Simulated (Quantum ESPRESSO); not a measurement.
# TiPbO3 (P4mm) in Quantum ESPRESSO: a series of runs, part 3 of 3

Quantum ESPRESSO 7.5.

### 4 Phonons, PBE

pw.in reads:

```
&CONTROL
  calculation = 'scf'
  prefix = 'pwscf'
  outdir = './tmp'
  pseudo_dir = './pseudo'
  tprnfor = .true.
  tstress = .true.
  disk_io = 'low'
/
&SYSTEM
  ibrav = 0
  nat = 5
  ntyp = 3
  ecutwfc = 84
  nbnd = 31
  occupations = 'smearing'
  smearing = 'fd'
  degauss = 0.00367493
/
&ELECTRONS
  conv_thr = 1d-09
  electron_maxstep = 120
  mixing_beta = 0.5
/
ATOMIC_SPECIES
Pb   207.2000 Pb.upf
Ti    47.8670 Ti.upf
O     15.9990 O.upf
CELL_PARAMETERS angstrom
   3.8795519000    0.0000000000    0.0000000000
   0.0000000000    3.8795519000    0.0000000000
   0.0000000000    0.0000000000    4.2858876200
ATOMIC_POSITIONS crystal
Pb     0.0000000000    0.0000000000    0.1235879500
Ti     0.5000000000    0.5000000000    0.5825144400
O      0.5000000000    0.5000000000    0.9957823200
O      0.5000000000    0.0000000000    0.4941576500
O      0.0000000000    0.5000000000    0.4941576500
K_POINTS automatic
4 4 4 1 1 1
```

relax.in reads:

```
&CONTROL
  calculation = 'relax'
  prefix = 'pwscf'
  outdir = './tmp'
  pseudo_dir = './pseudo'
  tprnfor = .true.
  tstress = .true.
  disk_io = 'low'
  nstep = 40
  forc_conv_thr = 0.0001
  etot_conv_thr = 1d-06
/
&SYSTEM
  ibrav = 0
  nat = 5
  ntyp = 3
  ecutwfc = 84
  nbnd = 31
  occupations = 'smearing'
  smearing = 'fd'
  degauss = 0.00367493
/
&ELECTRONS
  conv_thr = 1d-09
  electron_maxstep = 120
  mixing_beta = 0.5
/
&IONS
  ion_dynamics = 'bfgs'
/
ATOMIC_SPECIES
Pb   207.2000 Pb.upf
Ti    47.8670 Ti.upf
O     15.9990 O.upf
CELL_PARAMETERS angstrom
   3.8795519000    0.0000000000    0.0000000000
   0.0000000000    3.8795519000    0.0000000000
   0.0000000000    0.0000000000    4.2858876200
ATOMIC_POSITIONS crystal
Pb     0.0000000000    0.0000000000    0.1235879500
Ti     0.5000000000    0.5000000000    0.5825144400
O      0.5000000000    0.5000000000    0.9957823200
O      0.5000000000    0.0000000000    0.4941576500
O      0.0000000000    0.5000000000    0.4941576500
K_POINTS automatic
4 4 4 1 1 1
```

scf2.in reads:

```
&CONTROL
  calculation = 'scf'
  prefix = 'pwscf'
  outdir = './tmp'
  pseudo_dir = './pseudo'
  tprnfor = .true.
  tstress = .true.
  disk_io = 'low'
/
&SYSTEM
  ibrav = 0
  nat = 5
  ntyp = 3
  ecutwfc = 84
  nbnd = 31
  occupations = 'fixed'
/
&ELECTRONS
  conv_thr = 1d-13
  electron_maxstep = 120
  mixing_beta = 0.5
  startingpot = 'file'
  startingwfc = 'file'
/
ATOMIC_SPECIES
Pb   207.2000 Pb.upf
Ti    47.8670 Ti.upf
O     15.9990 O.upf
CELL_PARAMETERS angstrom
   3.8795519000    0.0000000000    0.0000000000
   0.0000000000    3.8795519000    0.0000000000
   0.0000000000    0.0000000000    4.2858876200
ATOMIC_POSITIONS crystal
Pb     0.0000000000    0.0000000000    0.1193281700
Ti     0.5000000000    0.5000000000    0.5830882125
O      0.5000000000    0.5000000000    0.9954081169
O      0.5000000000    0.0000000000    0.4961877553
O      0.0000000000    0.5000000000    0.4961877553
K_POINTS automatic
4 4 4 1 1 1
```

ph.in reads:

```
phonons of TiPbO3
&INPUTPH
  prefix = 'pwscf'
  outdir = './tmp'
  tr2_ph = 1d-16
  fildyn = 'dyn'
  niter_ph = 60
  alpha_mix(1) = 0.7
  epsil = .true.
/
0.0000000000 0.0000000000 0.0000000000
```

dynmat.in reads:

```
&INPUT
  fildyn = 'dyn'
  asr = 'crystal'
  lperm = .true.
  filout = 'dynmat.disp'
  fileig = 'dynmat.eig'
/
```

dynmat_lo.in reads:

```
&INPUT
  fildyn = 'dyn'
  asr = 'crystal'
  filout = 'dynmat_lo.disp'
  fileig = 'dynmat_lo.eig'
  q(1) = 0
  q(2) = 0
  q(3) = 1
/
```

Potentials or basis: PseudoDojo 0.4.1 SR PBE standard.

Command:

```console
OMP_NUM_THREADS=1 pw.x -in pw.in > pw.out
OMP_NUM_THREADS=1 pw.x -in relax.in > relax.out
OMP_NUM_THREADS=1 pw.x -in scf2.in > scf2.out
OMP_NUM_THREADS=1 ph.x -in ph.in > ph.out
OMP_NUM_THREADS=1 dynmat.x -in dynmat.in > dynmat.out
OMP_NUM_THREADS=1 dynmat.x -in dynmat_lo.in > dynmat_lo.out
```

pw.out:

```text
This program is part of the open-source Quantum ESPRESSO suite
     for quantum simulation of materials; please cite
[... 9 lines left out ...]
     --------------------
     sticks:   dense  smooth     PW     G-vecs:    dense   smooth      PW
     Sum        1441    1441    405                45239    45239    6709

     Using Slab Decomposition

     bravais-lattice index     =            0
     lattice parameter (alat)  =       7.3313  a.u.
     unit-cell volume          =     435.3119 (a.u.)^3
     number of atoms/cell      =            5
     number of atomic types    =            3
     number of electrons       =        44.00
     number of Kohn-Sham states=           31
     kinetic-energy cutoff     =      84.0000  Ry
     charge density cutoff     =     336.0000  Ry
     scf convergence threshold =      1.0E-09
     mixing beta               =       0.5000
     number of iterations used =            8  plain     mixing
     Exchange-correlation= PBE
                           (   1   4   3   4   0   0   0)

     celldm(1)=   7.331291  celldm(2)=   0.000000  celldm(3)=   0.000000
     celldm(4)=   0.000000  celldm(5)=   0.000000  celldm(6)=   0.000000

     crystal axes: (cart. coord. in units of alat)
               a(1) = (   1.000000   0.000000   0.000000 )
               a(2) = (   0.000000   1.000000   0.000000 )
               a(3) = (   0.000000   0.000000   1.104738 )

     reciprocal axes: (cart. coord. in units 2 pi/alat)
               b(1) = (  1.000000  0.000000  0.000000 )
               b(2) = (  0.000000  1.000000  0.000000 )
               b(3) = (  0.000000  0.000000  0.905192 )

     PseudoPot. # 1 for Pb read from file:
     Pb.upf
     Pseudo is Norm-conserving + core correction, Zval = 14.0
     Generated using ONCVPSP code by D. R. Hamann
     Using radial grid of 1678 points,  6 beta functions with:
                l(1) =   0
                l(2) =   0
                l(3) =   1
                l(4) =   1
                l(5) =   2
                l(6) =   2

     PseudoPot. # 2 for Ti read from file:
     Ti.upf
     Pseudo is Norm-conserving + core correction, Zval = 12.0
     Generated using ONCVPSP code by D. R. Hamann
     Using radial grid of 1586 points,  6 beta functions with:
                l(1) =   0
                l(2) =   0
                l(3) =   1
                l(4) =   1
                l(5) =   2
                l(6) =   2

     PseudoPot. # 3 for O  read from file:
     O.upf
     Pseudo is Norm-conserving + core correction, Zval =  6.0
     Generated using ONCVPSP code by D. R. Hamann
     Using radial grid of  936 points,  5 beta functions with:
                l(1) =   0
                l(2) =   0
                l(3) =   1
                l(4) =   1
                l(5) =   2

     atomic species   valence    mass     pseudopotential
     Pb               14.00   207.20000     Pb( 1.00)
     Ti               12.00    47.86700     Ti( 1.00)
     O                 6.00    15.99900     O ( 1.00)

      8 Sym. Ops. (no inversion) found

   Cartesian axes

     site n.     atom                  positions (alat units)
         1        Pb     tau(   1) = (   0.0000000   0.0000000   0.1365323  )
         2        Ti     tau(   2) = (   0.5000000   0.5000000   0.6435257  )
         3        O      tau(   3) = (   0.5000000   0.5000000   1.1000784  )
         4        O      tau(   4) = (   0.5000000   0.0000000   0.5459146  )
         5        O      tau(   5) = (   0.0000000   0.5000000   0.5459146  )

     number of k points=     6  Fermi-Dirac smearing, width (Ry)=  0.0037
                       cart. coord. in units 2pi/alat
        k(    1) = (   0.1250000   0.1250000   0.1131490), wk =   0.2500000
        k(    2) = (   0.1250000   0.1250000   0.3394471), wk =   0.2500000
        k(    3) = (   0.1250000   0.3750000   0.1131490), wk =   0.5000000
        k(    4) = (   0.1250000   0.3750000   0.3394471), wk =   0.5000000
        k(    5) = (   0.3750000   0.3750000   0.1131490), wk =   0.2500000
        k(    6) = (   0.3750000   0.3750000   0.3394471), wk =   0.2500000

     Dense  grid:    45239 G-vectors     FFT dimensions: (  45,  45,  48)

     Initial potential from superposition of free atoms

     starting charge      43.9963, renormalised to      44.0000
     Starting wfcs are   31 randomized atomic wfcs

     Self-consistent Calculation

     iteration #  1     ecut=    84.00 Ry     beta= 0.50
     Davidson diagonalization with overlap
     ethr =  1.00E-02,  avg # of iterations =  4.2

     total energy              =    -358.28468017 Ry
     estimated scf accuracy    <       1.96053384 Ry
[... 71 lines left out ...]
     iteration # 12     ecut=    84.00 Ry     beta= 0.50
     Davidson diagonalization with overlap
     ethr =  7.89E-11,  avg # of iterations =  1.0

     End of self-consistent calculation

          k = 0.1250 0.1250 0.1131 (  5655 PWs)   bands (ev):

   -46.4643 -22.8539 -22.7265 -22.7263  -7.5598  -6.7151  -6.4584  -5.2101
    -5.2083  -5.1620  -5.0677  -4.9472   3.5772   6.3365   6.3608   6.9016
     7.6358   8.0135   8.2500   8.4716   8.8431   8.9490  12.5269  13.1416
    13.3350  15.1923  15.3009  15.7263  16.8874  17.1579  21.3868
[... 31 lines left out ...]
   -46.4618 -22.8637 -22.7723 -22.7723  -6.8058  -6.6872  -6.4788  -5.1616
    -5.1451  -4.9871  -4.8553  -4.8202   3.1012   5.3014   5.4437   5.6832
     6.4628   6.7092   7.5849   9.1415   9.2216   9.5323  13.4047  13.5392
    13.8041  15.8969  16.1646  16.4776  16.7794  17.1407  21.9184

     the Fermi energy is    11.0759 ev

!    total energy              =    -359.07119170 Ry
     estimated scf accuracy    <          6.1E-10 Ry
     smearing contrib. (-TS)   =      -0.00000000 Ry
     internal energy E=F+TS    =    -359.07119170 Ry

     The total energy is F=E-TS. E is the sum of the following terms:
     one-electron contribution =     -89.31306068 Ry
     hartree contribution      =      73.24197789 Ry
     xc contribution           =     -82.57466453 Ry
     ewald contribution        =    -260.42544438 Ry

     convergence has been achieved in  12 iterations

     Forces acting on atoms (cartesian axes, Ry/au):

     atom    1 type  1   force =     0.00000000    0.00000000   -0.00578268
     atom    2 type  2   force =     0.00000000    0.00000000    0.00650294
     atom    3 type  3   force =     0.00000000    0.00000000   -0.00637528
     atom    4 type  3   force =     0.00000000    0.00000000    0.00282751
     atom    5 type  3   force =     0.00000000    0.00000000    0.00282751

     Total force =     0.011505     Total SCF correction =     0.000022

     Computing stress (Cartesian axis) and pressure

          total   stress  (Ry/bohr**3)                   (kbar)     P=       32.79
   0.00023259   0.00000000   0.00000000           34.22        0.00        0.00
   0.00000000   0.00023259   0.00000000            0.00       34.22        0.00
   0.00000000   0.00000000   0.00020351            0.00        0.00       29.94

=------------------------------------------------------------------------------=
   JOB DONE.
=------------------------------------------------------------------------------=
```

relax.out:

```text
This program is part of the open-source Quantum ESPRESSO suite
     for quantum simulation of materials; please cite
[... 9 lines left out ...]
     --------------------
     sticks:   dense  smooth     PW     G-vecs:    dense   smooth      PW
     Sum        1441    1441    405                45239    45239    6709

[... 435 lines left out ...]
O                0.5000000000        0.5000000000        0.9954081169
O                0.5000000000        0.0000000000        0.4961877553
O                0.0000000000        0.5000000000        0.4961877553
End final coordinates

=------------------------------------------------------------------------------=
   JOB DONE.
=------------------------------------------------------------------------------=
```

It took 23 min on 1 thread of Arm Neoverse V1, shared host; peak memory 0.11 GiB.

Results:

| Property | Result |
| --- | --- |
| Free energy | -4885.4147 eV |
| Pressure after relaxing | 3.1 GPa |
| Electronic dielectric tensor (diagonal) | 7.03, 7.03, 6.40 |
| Born charges (mean of the diagonal) | Pb +3.61; Ti +5.67; O -2.77, -3.25 e |
| Highest phonon frequency at Γ, LO-TO splitting left out | 671 cm⁻¹ |
| Static dielectric tensor (diagonal) | 82.84, 82.84, 22.80 |

Forces on the atoms (eV/Å):
```
Pb   0.000  0.000 -0.001
Ti   0.000  0.000  0.002
O    0.000  0.000 -0.001
O    0.000  0.000  0.000
O    0.000  0.000  0.000
```

The path:
| step | energy change (eV) | largest force (eV/Å) | pressure (GPa) |
| --- | --- | --- | --- |
| 1 | 0.0000 | 0.1672 | 3.28 |
| 2 | -0.0012 | 0.1001 | 3.43 |
| 3 | -0.0016 | 0.0640 | 3.45 |
| 4 | -0.0020 | 0.0652 | 3.38 |
| 5 | -0.0023 | 0.0432 | 3.22 |
| 6 | -0.0023 | 0.0153 | 3.14 |
| 7 | -0.0023 | 0.0047 | 3.12 |
| 8 | -0.0023 | 0.0051 | 3.11 |
| 9 | -0.0023 | 0.0025 | 3.11 |

Final structure:
```
Pb Ti O
1.0
     3.87955    0.00000    0.00000
     0.00000    3.87955    0.00000
     0.00000    0.00000    4.28589
Pb Ti O
1 1 3
Direct
  0.00000 0.00000 0.11933
  0.50000 0.50000 0.58309
  0.50000 0.50000 0.99541
  0.50000 0.00000 0.49619
  0.00000 0.50000 0.49619
```

Levels at points of the mesh, in eV from the valence-band top:
```tsv
k point	band 19	band 20	band 21	band 22	band 23	band 24	band 25	band 26
(0.12, 0.12, 0.12)	-1.47	-1.22	-0.88	-0.73	2.84	3.44	3.63	5.50
```

Phonon frequencies in cm⁻¹ (negative: imaginary):
```
              q point                                             frequencies
(0.000, 0.000, 0.000)  -9 -9 11 95 95 152 203 203 270 273 273 365 493 493 671
```

Electronic dielectric tensor:
```
7.03 0.00 0.00
0.00 7.03 0.00
0.00 0.00 6.40
```

Born effective charge tensors (e):
atom 1, Pb
```
3.69 0.00 0.00
0.00 3.69 0.00
0.00 0.00 3.44
```
atom 2, Ti
```
6.02 0.00 0.00
0.00 6.02 0.00
0.00 0.00 4.98
```
atom 3, O
```
-2.06  0.00  0.00
 0.00 -2.06  0.00
 0.00  0.00 -4.18
```
atom 4, O
```
-2.60  0.00  0.00
 0.00 -5.06  0.00
 0.00  0.00 -2.09
```
atom 5, O
```
-5.06  0.00  0.00
 0.00 -2.60  0.00
 0.00  0.00 -2.09
```

Optical modes at Γ, degenerate ones joined, polar ones without the macroscopic field:
```csv
cm⁻¹,components,symmetry,active in,"IR intensity, summed ((D/Å)²/amu)"
97,2,E,IR and Raman,20.69
151,1,A1,IR and Raman,6.91
204,2,E,IR and Raman,92.88
270,1,B1,Raman,0.00
273,2,E,IR and Raman,1.99
365,1,A1,IR and Raman,17.81
493,2,E,IR and Raman,27.89
671,1,A1,IR and Raman,26.62
```

Zone-centre frequencies without and with the macroscopic field along z (cm⁻¹):
```tsv
	optical modes in rising order
without	97 97 151 204 204 270 273 273 365 493 493 671
with the field	97 97 196 204 204 270 273 273 448 493 493 795
```

Static dielectric tensor, electrons and zone-centre modes:
```
82.84  0.00  0.00
 0.00 82.84  0.00
 0.00  0.00 22.80
```

Caveat: the cell is more than 3 GPa from zero pressure, which shifts response properties.
